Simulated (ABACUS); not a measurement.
# Cu (Fm-3m) in ABACUS: settings compared, part 2 of 2

ABACUS 3.10.1. Earlier steps stand in the parts before.

### 5 Single point, revTPSS

run_abacus.py reads:

```python
"""ABACUS run from a structure file: ASE reads it, the script writes STRU, KPT and INPUT."""
import re
import subprocess
from ase.io import read
from ase.units import Bohr

atoms = read("Cu.cif")
atoms = atoms[(-atoms.numbers).argsort(kind="stable")]  # ABACUS lists atoms element by element
pseudo = {'Cu': 'Cu_ONCV_PBE-1.2.upf'}
orbital = {}
magmoms = None
kmesh = [8, 8, 8]
params = {
    'suffix': 'Cu',
    'calculation': 'scf',
    'basis_type': 'pw',
    'pseudo_dir': './',
    'symmetry': 1,
    'dft_functional': 'MGGA_X_REVTPSS+MGGA_C_REVTPSS',
    'ecutwfc': 106,
    'pseudo_rcut': 10,
    'nspin': 1,
    'nbands': 20,
    'ks_solver': 'dav',
    'smearing_method': 'fd',
    'smearing_sigma': 0.00367493,
    'scf_thr': 1e-08,
    'scf_nmax': 100,
    'mixing_type': 'broyden',
    'mixing_beta': 0.7,
    'cal_force': 1,
    'cal_stress': 1,
    'mixing_tau': 1,
    'out_chg': 1,
    'out_pot': 2,
    'out_elf': 1,
}

symbols = atoms.get_chemical_symbols()
elements = list(dict.fromkeys(symbols))
lines = ["ATOMIC_SPECIES"] + [f"{e} {atoms.get_masses()[symbols.index(e)]:.4f} {pseudo[e]}" for e in elements]
if orbital:
    lines += ["", "NUMERICAL_ORBITAL"] + [orbital[e] for e in elements]
lines += ["", "LATTICE_CONSTANT", f"{1 / Bohr:.10f}", "", "LATTICE_VECTORS"]
lines += [" ".join(f"{x:.10f}" for x in v) for v in atoms.cell]
lines += ["", "ATOMIC_POSITIONS", "Direct"]
for e in elements:
    lines += ["", e, "0.0", str(symbols.count(e))]
    for i, p in enumerate(atoms.get_scaled_positions(wrap=False)):
        if symbols[i] == e:
            mag = "" if magmoms is None else " mag " + " ".join(str(x) for x in (magmoms[i] if isinstance(magmoms[i], list) else [magmoms[i]]))
            lines.append(" ".join(f"{x:.10f}" for x in p) + " 1 1 1" + mag)
open("STRU", "w").write("\n".join(lines) + "\n")
open("KPT", "w").write("K_POINTS\n0\nGamma\n%d %d %d 0 0 0\n" % tuple(kmesh))
open("INPUT", "w").write("INPUT_PARAMETERS\n" + "".join(f"{k:<20s}{v}\n" for k, v in params.items()))

done = subprocess.run(['mpirun', '-np', '4', 'abacus'])
if done.returncode:
    raise SystemExit(done.returncode)
log = open("OUT.Cu/running_scf.log").read()
print("final energy (eV):", re.findall(r"FINAL_ETOT_IS (\S+)", log))
```

Cu.cif reads:

```cif
data_Cu
_cell_length_a 2.55619101
_cell_length_b 2.55619101
_cell_length_c 2.55619101
_cell_angle_alpha 60.00000000
_cell_angle_beta 60.00000000
_cell_angle_gamma 60.00000000
_space_group_name_H-M_alt 'P1'
_space_group_name_Hall 'P 1'
_space_group_IT_number 1
loop_
_space_group_symop_operation_xyz
'x,y,z'
loop_
_atom_site_label
_atom_site_type_symbol
_atom_site_symmetry_multiplicity
_atom_site_Wyckoff_symbol
_atom_site_fract_x
_atom_site_fract_y
_atom_site_fract_z
_atom_site_occupancy
Cu1 Cu 1 a 0.0000000000 0.0000000000 0.0000000000 1
```

Potentials or basis: SG15 ONCV 1.2 PBE, plane waves.

The run is started by

```
$ OMP_NUM_THREADS=1 python run_abacus.py > log
```

running log:

```text
ABACUS v3.10.1

               Atomic-orbital Based Ab-initio Computation at UStc

 ------------------------------------------------------------------------------------

 READING GENERAL INFORMATION
                           global_out_dir = OUT.Cu/
                           global_in_card = INPUT
                               pseudo_dir = ./
                              orbital_dir =
                                    DSIZE = 4
                                    GSIZE = 1

 READING UNITCELL INFORMATION
                                    ntype = 1
                  lattice constant (Bohr) = 1.88973
              lattice constant (Angstrom) = 1

 READING ATOM TYPE 1
                               atom label = Cu
                      L=0, number of zeta = 1
                      L=1, number of zeta = 1
                      L=2, number of zeta = 1
             number of atom for this type = 1

                        TOTAL ATOM NUMBER = 1
DIRECT COORDINATES
    atom                   x                   y                   z     mag                  vx                  vy                  vz
taud_Cu1            0.0000000000        0.0000000000        0.0000000000  0.0000        0.0000000000        0.0000000000        0.0000000000

                          Volume (Bohr^3) = 79.7006
                             Volume (A^3) = 11.8104
[... 281 lines left out ...]
     Energy           Rydberg                 eV
----------------------------------------------------------
 E_KohnSham     -364.8337363707      -4963.8176372713
 E_KS(sigma->0) -364.8335467394      -4963.8150572058
 E_Harris       -364.8320634964      -4963.7948766482
 E_band         -25.7255930771       -350.0146502779
 E_one_elec     -196.0093643474      -2666.8442164825
 E_Hartree      107.9226200858       1468.3625762563
 E_xc           -34.4617347686       -468.8759558181
 E_Ewald        -242.2848780780      -3296.4548810961
 E_entropy(-TS) -0.0003792625        -0.0051601309
 E_descf        0.0000000000         0.0000000000
 E_exx          0.0000000000         0.0000000000
 E_Fermi        1.2804074931         17.4208376687
----------------------------------------------------------

 charge density convergence is achieved
 final etot is -4963.8176373 eV
 EFERMI = 17.420837669 eV
The vacuum level is 17.67598034 eV

 STATE ENERGY(eV) AND OCCUPATIONS    NSPIN == 1
 1/29 kpoint (Cartesian) = 0.0000 0.0000 0.0000 (365 pws)
       1       -95.6793     0.00390625
       2       -52.8761     0.00390625
       3       -52.8761     0.00390625
       4       -52.8761     0.00390625
       5        8.09187     0.00390625
       6        14.4539     0.00390625
[... 122 lines left out ...]
      19        52.6660        0.00000
      20        55.5553        0.00000

[... levels at 23 further k points ...]

------------------------------------------------------------------------------------------
 TOTAL-FORCE (eV/Angstrom)
------------------------------------------------------------------------------------------
                       Cu1         0.0000000000         0.0000000000         0.0000000000
------------------------------------------------------------------------------------------

----------------------------------------------------------------
 TOTAL-STRESS (KBAR)
----------------------------------------------------------------
       -78.6446720270        -0.0000000000        -0.0000000000
         0.0000000000       -78.6446720259         0.0000000013
        -0.0000000000         0.0000000013       -78.6446720242
----------------------------------------------------------------
 TOTAL-PRESSURE: -78.644672 KBAR

 --------------------------------------------
 !FINAL_ETOT_IS -4963.8176372712705415 eV
 --------------------------------------------
```

STRU:

```text
ATOMIC_SPECIES
Cu 63.5460 Cu_ONCV_PBE-1.2.upf

LATTICE_CONSTANT
1.8897261258

LATTICE_VECTORS
2.5561910100 0.0000000000 0.0000000000
1.2780955050 2.2137263516 0.0000000000
1.2780955050 0.7379087839 2.0871212199

ATOMIC_POSITIONS
Direct

Cu
0.0
1
0.0000000000 0.0000000000 0.0000000000 1 1 1
```

Results:

| Item | Value |
| --- | --- |
| Free energy | -4963.8176 eV |
| Pressure | -7.9 GPa |
| Band gap on the k mesh | none (metal or under the smearing width) |

Levels at points of the mesh, in eV from the Fermi level:
```
           k point  band 8  band 9  band 10  band 11  band 12  band 13
(0.00, 0.00, 0.00)   -2.97   -2.14    -2.14    22.66    25.41    25.41
(0.50, 0.50, 0.50)   -1.56   -1.56    -1.02     3.87    21.05    22.33
(0.50, 0.50, 0.00)   -1.41   -1.41     1.53     7.19    13.19    13.19
```

Caveat: the k mesh is coarse (spacing up to 0.38 Å⁻¹), so the values aren't converged; the potentials were made for another functional, which shifts forces and pressure.

### 6 Overview

| task | level | potentials or basis | cell | k mesh | cutoff (eV) | max steps of the relaxation | force threshold | optimiser | stress threshold | SCF threshold on the density | mesh quality | gap on the mesh (eV) |
| --- | --- | --- | --- | --- | --- | --- | --- | --- | --- | --- | --- | --- |
| relaxation of cell and atoms | SOGGA | SPMS ONCV 1.0 PBE, plane waves | relaxed | 10 × 10 × 10 | 1252 | 60 | 0.02 eV/Å | cg | 0.2 kbar | 1e-08 | not flagged | none |
| single point | PBE | PseudoDojo NC SR 0.4.1 PBE standard, TZDP LCAO (the cutoffs set its grid) | as given | 12 × 12 × 12 | 1361 | - | - | - | - | 1e-07 | not flagged | none |
| single point | revTPSS | SG15 ONCV 1.2 PBE, plane waves | as given | 8 × 8 × 8 | 1442 | - | - | - | - | 1e-08 | coarse | none |

Alike in all rows: no spin polarisation; smearing fermi-dirac 0.05 eV.

Caveats: some runs use coarse meshes; the local potential of these files has a noisy tail that shifts the pressure, which isn't listed (some runs); the potentials were made for another functional, which shifts forces and pressure (some runs); the atomic orbitals were generated for these runs and aren't a published set (some runs); the basis of atomic orbitals isn't converged, which shifts pressures, moduli and gaps (some runs).

Absolute energies hang on the potentials; compare differences alone.
